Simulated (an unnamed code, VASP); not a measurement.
Two plane-wave programs on CsCl

```xyz
2
Lattice="3.9169 0.0000 0.0000 0.0000 3.9169 0.0000 0.0000 0.0000 4.0199" Properties=species:S:1:pos:R:3 pbc="T T T"
Cs    0.0000    0.0000    0.0000
Cl    1.9584    1.9584    2.0100
```

Change from the starting cell: strain -0.050 along x and y, -0.025 along z, atoms carried along.

Alike in both runs: task single point; functional PBE; k mesh 6 × 6 × 6; occupations gaussian, width 0.05 eV; no spin polarisation.

```csv
,VASP,unnamed code
version,VASP 6.6.1,unnamed code
potentials or method,"VASP PAW PBE potentials, release 64 (Cs_sv, Cl)","scalar-relativistic, plane waves, PAW"
plane-wave cutoff (eV),520,420
valence electrons in the cell,16,16
```

```csv
,VASP,unnamed code,unnamed code less VASP
gap on the k mesh at the Fermi level (eV),5.16,5.17,+0.013
least direct gap on the mesh (eV),5.16,5.17,+0.013
pressure (GPa),4.4,4.4,-0.09
largest component of the traceless stress (GPa),0.54,0.54,-0.001
```

Caveats: spin-orbit coupling is left out, which moves the levels of the heavy elements. A k mesh can miss the band edges.

How long it took:

- unnamed code: 2.2 s of wall time on 1 thread of an Arm Neoverse V1, started by `dft run input.yaml --threads 1 --pin off --max-ram 2560MiB --backend cpu --events-out ev --progress --plain --runs-dir out`.

Each run was timed once on a host shared with other jobs, which can slow it. A time includes anything else that the run computed. The unnamed code was a development build.
